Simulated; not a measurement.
**InSbO4: ¹¹³In NMR of the central transition**

Cell: a Materials Project structure (computed, not necessarily an observed phase), atoms as given.

Space group P2_1/c (No. 14); a = 7.5220, b = 5.2446, c = 7.4333 Å, β = 100.84°.

| site | Wyckoff | site symmetry | x | y | z |
| --- | --- | --- | --- | --- | --- |
| In | 4e | 1 | 0.8417 | 0.7418 | 0.6413 |
| Sb | 4e | 1 | 0.6686 | 0.2473 | 0.8141 |
| O9 | 4e | 1 | 0.8072 | 0.5540 | 0.8962 |
| O13 | 4e | 1 | 0.8995 | 0.0686 | 0.8142 |
| O17 | 4e | 1 | 0.6775 | 0.3954 | 0.5635 |
| O21 | 4e | 1 | 0.4334 | 0.4217 | 0.8062 |

One atom of each set is listed.

Level of theory: DFT, PBE, plane waves and PAW, scalar-relativistic, 420 eV cutoff, Γ-centred 4×5×4 k-points, Fermi–Dirac smearing 0.02 eV.

¹¹³In has I = 9/2 and Q = 761.0 mb (Pyykkö 2018); at 21.1 T its Larmor frequency is ν₀ = 197.6 MHz (from the bare nuclear moment; shielding lowers the observed one by a per cent or two). Only the quadrupole interaction is simulated: positions count from each site's isotropic chemical shift, and shift anisotropy, dipolar and J coupling are left out.

Task: What does the ¹¹³In spectrum (static powder) show for each site?

Result: 

```csv
site,first shell,C_Q (MHz),η,P_Q (MHz),δ_QIS (ppm),breadth (kHz)
In,6 O at 2.09–2.37 Å,-124,0.64,132,-618,885
```

δ_QIS = −(ν_Q²/30ν₀²)[I(I+1) − 3/4](1 + η²/3) × 10⁶ ppm with ν_Q = 3|C_Q|/[2I(2I−1)]; it falls as 1/B₀² in ppm, and the breadth as 1/B₀ in kHz.

At this cell the PBE pressure is 8 GPa, so with PBE the cell would grow if it were relaxed. The entry's cell may itself be off. The largest force is 0.3 eV/Å, so the atoms aren't at the calculated equilibrium and relaxing them would move these values. Without spin–orbit coupling (the program notes it for In) the gradients can shift by some per cent, and by up to a factor of two, as the program warns.

Cost: the run behind this (24 atoms in its input) took 58 s of wall time on 2 threads of Arm Neoverse V1, with a peak memory of 1.2 GiB. Launch command: `dft run input.yaml --threads 2 --pin off --max-ram 5120MiB --backend cpu --events-out ev --progress --plain --runs-dir out`. The host was shared, and the program was a development build.
